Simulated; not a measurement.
ScCuO2: reading a single point

```xyz
8
Lattice="3.2625 0.0000 0.0000 -1.6313 2.8254 0.0000 0.0000 0.0000 11.4588" Properties=species:S:1:pos:R:3 pbc="T T T"
Sc    0.0000    0.0000    0.0000
Sc    0.0000    0.0000    5.7294
O    -0.0002    1.8837    1.0244
O     1.6311    0.9417    6.7538
O    -0.0002    1.8837    4.7050
O     1.6313    0.9420   10.4344
Cu   -0.0002    1.8837    2.8647
Cu    1.6311    0.9417    8.5941
```

Single point with r2SCAN, with U_eff = 3.26 eV on Cu d (atomic projectors), no spin polarisation. Cutoff 500 eV, PAW datasets, 9×9×3 Γ-centred k mesh, fermi-dirac filling (width 0.1 eV).

(1) What do density and ELF say about some of the short contacts?

(2) Is there a gap, and of what kind?

(3) Where is the largest force?

(4) Give the Bader charges.

Origin: a database entry at a rescaled volume.

Results:

(1) O–Cu at 1.84 Å: least valence density 0.82 e/Å³ and ELF 0.22 there. Sc–O at 2.14 Å: least valence density 0.45 e/Å³ and ELF 0.14 there. Both are smooth PAW fields, read partly inside the augmentation spheres.

(2) The gap is 3.09 eV, indirect (the least direct gap found is 3.12 eV).

(3) The largest is on O4 (and as large on other atoms): 0.23 eV/Å, components (0.00, 0.00, -0.23). It makes 180° with the line to a nearest neighbour, Cu8 at 1.84 Å, pointing away from it.

(4) Bader charges in e: Sc +2.11, Cu +0.57, O -1.34. In the mean Sc gives up most and O takes most.

Time and hardware: the run behind this (8 atoms in its input) took 66 s of wall time on one thread (processor not recorded). The program was a development build.
